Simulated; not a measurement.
**Two inputs for H2W2O7**

This input was run with an electronic-structure code:

```yaml
crystal:
  lattice:
    - [0.0, 5.214186, 5.213129]
    - [5.210436, 0.0, 5.213129]
    - [5.210436, 5.214186, 0.0]
  atoms:
    - { symbol: H, position: [0.930508, 0.722101, 0.164149] }
    - { symbol: H, position: [0.722101, 0.930508, 0.183242] }
    - { symbol: H, position: [0.066758, 0.085851, 0.527899] }
    - { symbol: H, position: [0.085851, 0.066758, 0.319492] }
    - { symbol: W, position: [0.499165, 0.498542, 0.251702] }
    - { symbol: W, position: [0.499409, 0.998298, 0.751458] }
    - { symbol: W, position: [0.498542, 0.499165, 0.750591] }
    - { symbol: W, position: [0.998298, 0.499409, 0.750835] }
    - { symbol: O, position: [0.808142, 0.44228, 0.691948] }
    - { symbol: O, position: [0.44228, 0.808142, 0.05763] }
    - { symbol: O, position: [0.80851, 0.80851, 0.69149] }
    - { symbol: O, position: [0.443419, 0.443419, 0.056581] }
    - { symbol: O, position: [0.807769, 0.44297, 0.057308] }
    - { symbol: O, position: [0.44297, 0.807769, 0.691953] }
    - { symbol: O, position: [0.19237, 0.558052, 0.80772] }
    - { symbol: O, position: [0.558052, 0.19237, 0.441858] }
    - { symbol: O, position: [0.193419, 0.193419, 0.806581] }
    - { symbol: O, position: [0.55851, 0.55851, 0.44149] }
    - { symbol: O, position: [0.192692, 0.558047, 0.442231] }
    - { symbol: O, position: [0.558047, 0.192692, 0.80703] }
    - { symbol: O, position: [0.883312, 0.883312, 0.116688] }
    - { symbol: O, position: [0.133312, 0.133312, 0.366688] }
kpoints:
  mp_grid: { grid: [4, 4, 4] }
scf:
  occupations: { method: fermi_dirac, width: 0.02 }
  max_iter: 60
hamiltonian:
  xc: pbe
  pseudopotentials: { kind: paw }
output:
  forces: true
  stress: true
  populations: true
  efg:
    quadrupole_moments_barn: { H: 0.00285783, O: -0.02558 }
    contact_densities: true
total_charge: 10
```

It converged. Of its output the block on the nuclei alone is shown, without the SCF iterations, energies, forces and stress (one atom of each set):

```
--- PAW observables at the nuclei: V_zz in 10²¹ V/m², potentials from the cell's mean, atoms counted from 1 ---
  atom   1  H  V_zz =    +3.903991   η = 0.0957   by run symmetry: allowed   C_q = +0.2698 MHz
            electrostatic potential = -38.529611 V   contact ρ = 2.730839 e/Å³
  atom   5  W  V_zz =   -14.150687   η = 0.0290   by run symmetry: allowed
            electrostatic potential = -14794.781859 V   contact ρ = 8822103.083253 e/Å³
  atom   9  O  V_zz =    -6.031879   η = 0.4509   by run symmetry: allowed   C_q = +3.7308 MHz
            electrostatic potential = -617.478078 V   contact ρ = 2162.162700 e/Å³
  atom  11  O  V_zz =    -5.767584   η = 0.7605   by run symmetry: allowed   C_q = +3.5674 MHz
            electrostatic potential = -617.528004 V   contact ρ = 2162.045637 e/Å³
  atom  12  O  V_zz =    -6.249296   η = 0.1858   by run symmetry: allowed   C_q = +3.8653 MHz
            electrostatic potential = -617.442534 V   contact ρ = 2162.310327 e/Å³
  atom  13  O  V_zz =    -6.090600   η = 0.3679   by run symmetry: allowed   C_q = +3.7672 MHz
            electrostatic potential = -617.471522 V   contact ρ = 2162.166850 e/Å³
  atom  21  O  V_zz =   +26.225893   η = 0.5478   by run symmetry: allowed   C_q = -16.2213 MHz
            electrostatic potential = -617.254955 V   contact ρ = 2163.374865 e/Å³
```

Task: Can these gradients be trusted, and how do they compare with a run on standard settings?

Result: No. Against the standard input the change is `total_charge`: not typed → 10; `scf.max_iter`: not typed → 60. A site carries the number of its first atom; V_zz in 10²¹ V/m².

| site | atom | V_zz standard | η standard | V_zz here | η here |
| --- | --- | --- | --- | --- | --- |
| H | 1 | 4.20 | 0.12 | 3.90 | 0.10 |
| W | 5 | -14.53 | 0.03 | -14.15 | 0.03 |
| O9 | 9 | 2.79 | 0.21 | -6.03 | 0.45 |
| O11 | 11 | 2.87 | 0.23 | -5.77 | 0.76 |
| O12 | 12 | 2.65 | 0.20 | -6.25 | 0.19 |
| O13 | 13 | 2.74 | 0.23 | -6.09 | 0.37 |
| O21 | 21 | -16.49 | 0.77 | 26.2 | 0.55 |

The largest change of V_zz is on O21, from -16.49 to 26.2. In per cent, |V_zz| changes by -7 on H, -3 on W (all sites that start above 2, bar those whose gradient vanishes or changes sign or whose main axis turns by over 40°). On O21, H, O11, O9, O13, O12 V_xx and V_yy change places (or their axes turn by over 50°), so the two values of η hide a larger change. V_zz changes sign on O21 (same axis), O11 (same axis), O9 (same axis), O13 (same axis), O12 (same axis). The changed cell holds a charge of +10 on a uniform background, so it isn't the neutral crystal. At these positions the changed run has forces up to 2.6 eV/Å, so its atoms aren't at their own equilibrium. The gap no longer holds the Fermi energy in the changed run, so its gradients also hang on the k-mesh and the smearing. SCF iterations: 11 and 21. The changed input holds a charge that the system can't hold, so its numbers aren't properties of the crystal.

On the reference run: At this cell the PBE pressure is -5 GPa, so with PBE the cell would shrink if it were relaxed. The entry's cell may itself be off. The largest force is 0.5 eV/Å, so the atoms aren't at the calculated equilibrium and relaxing them would move these values. Without spin–orbit coupling the gradients at and beside W can be off by some per cent, at some sites by more. The lattice is static: at room temperature water may turn and average the couplings of its hydrogen.

Of two timed runs behind this (inputs of 22 atoms), the shorter took 83 s of wall time and the longer 1.7 min, on one thread of Arm Neoverse V2. Launch command: `dft run input.yaml --threads 1 --pin off --max-ram 2560MiB --backend cpu --events-out ev --progress --plain --runs-dir out`. The hosts were shared, so the times are rough. The program was a development build.
